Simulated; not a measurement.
# Sr3Mg: what symmetry allows forces and stress to be

```
Sr Mg
1.0
    -2.93492    2.93492    5.54620
     2.93492   -2.93492    5.54620
     2.73934    2.73934   -5.54620
Sr Mg
3 1
Direct
  0.49383 0.49383 0.98766
  0.25322 0.75322 0.50644
  0.75322 0.25322 0.50644
  0.99973 0.99973 0.99945
```

Computed with DFT PBE, scalar-relativistic, plane waves, PAW.

Cutoff 420 eV; k points 10×10×10 on the computed 4-atom cell (Γ-centred); Gaussian smearing, width 0.10 eV; no spin polarisation.

This distorted cell has space group Fmm2, with 4 operations.

**Question.** Without a calculation: in which directions can each atom feel a force?

**Answer.** A force must be left unchanged by every operation that keeps its atom in place, so it lies in the space that those operations leave fixed. Atoms that the group maps onto each other feel forces of one size.
| atom | site symmetry | operations at the site | equivalent to atom | allowed force (Cartesian) |
| --- | --- | --- | --- | --- |
| Sr1 | mm2 | 4 | 1 | along (0.71, 0.71, 0.00) |
| Sr2 | ..2 | 2 | 2 | along (0.71, 0.71, 0.00) |
| Sr3 | ..2 | 2 | 2 | along (0.71, 0.71, 0.00) |
| Mg4 | mm2 | 4 | 4 | along (0.71, 0.71, 0.00) |

That leaves 3 independent force components of 12, tied by 1 condition that the forces sum to zero, so 2 remain. A relaxation in this cell that keeps the symmetry moves the atoms in these directions alone.

**Question.** And the stress tensor?

**Answer.** It must be invariant under the point group, which leaves 3 independent components: yz, xz vanish; xx = yy.

**Question.** Do the computed values obey this?

**Answer.** Yes. Forces (eV/Å):
```
Sr1  0.078  0.078  0.000
Sr2 -0.037 -0.037  0.000
Sr3 -0.037 -0.037  0.000
Mg4 -0.004 -0.004  0.000
```

Stress (GPa, compression positive, xx yy zz yz xz xy): 0.27 0.27 0.27 0.00 0.00 0.81. The program imposes the same operations on density, forces and stress, so this confirms the analysis and is no independent test of the calculation.

Cost: the PBE single point behind this (4 atoms in its input) took 49 s of wall time on one thread (processor not recorded). The program was a development build.
